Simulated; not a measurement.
Compressing In2Pt: a fit and a missing row

In2Pt, Fm-3m, a = 6.477 Å. The structure is a COD entry; whether it is the stable form wasn't checked. The program: PBE, PAW, 420 eV, Γ-centred 12×12×12 mesh on 3 atoms, Gaussian smearing 0.10 eV; no spin polarisation. Symmetry fixes shape and atoms, so the cell is only scaled; pressure is positive in compression.

| V (Å³/atom) | P (GPa) |
| --- | --- |
| 19.924 | ? |
| 20.603 | 11.08 |
| 21.283 | 6.66 |
| 21.962 | 3.00 |
| 22.641 | -0.02 |
| 23.320 | -2.49 |
| 24.000 | -4.48 |
| 24.905 | -6.55 |

Take V0 = 22.641 Å³/atom, count pressures from its P0 = -0.02 GPa, fit the third-order Birch–Murnaghan form to the other rows, and predict the missing pressure.

With the Eulerian strain f = ½[(V0/V)^(2/3) − 1] and y = (P − P0)/[3f(1 + 2f)^(5/2)], the form is the line y = B0 + 1.5 B0 (B0′ − 4) f. Rows (f, y): 0.03245, 97.4; 0.02105, 95.4; 0.01025, 93.4; -0.00975, 88.7; -0.01906, 86.0; -0.03078, 82.9. Means f = 0.0006933, y = 90.633; Σ(Δf)² = 0.003004, ΣΔfΔy = 0.6935; the slope is their ratio. y = 90.47 + 230.8 f GPa, so B0 = 90.5 GPa and B0′ = 4 + 2 × (230.8)/(3 × 90.47) = 5.70. At V = 19.924, f = 0.04448, y = 100.74 and P = 16.61 GPa. The run gave 16.41 GPa, so the fit is 0.20 GPa too high, 0.87 % of the span of the series, against an rms of 0.03 GPa on the fitted rows. The row lies outside the fitted range. The points of y bend away from a line: a fourth-order term fitted to them gives P = 16.36 GPa at this row's volume (the line 16.61, the run 16.41).

Spin–orbit coupling is left out, which can shift energies with elements as heavy as these.

Wall time of the runs with 3 atoms in the input, where recorded: PBE single point (7 runs), 4.7 to 6.7 s each; PBE cell relaxation, 37 s. They ran on one thread of Arm Neoverse V2. Launch command: `dft run input.yaml --threads 1 --pin off --max-ram 2560MiB --backend cpu --events-out ev --progress --plain --runs-dir out`. Each time covers all that its run computed. The hosts were shared, and the program was a development build.
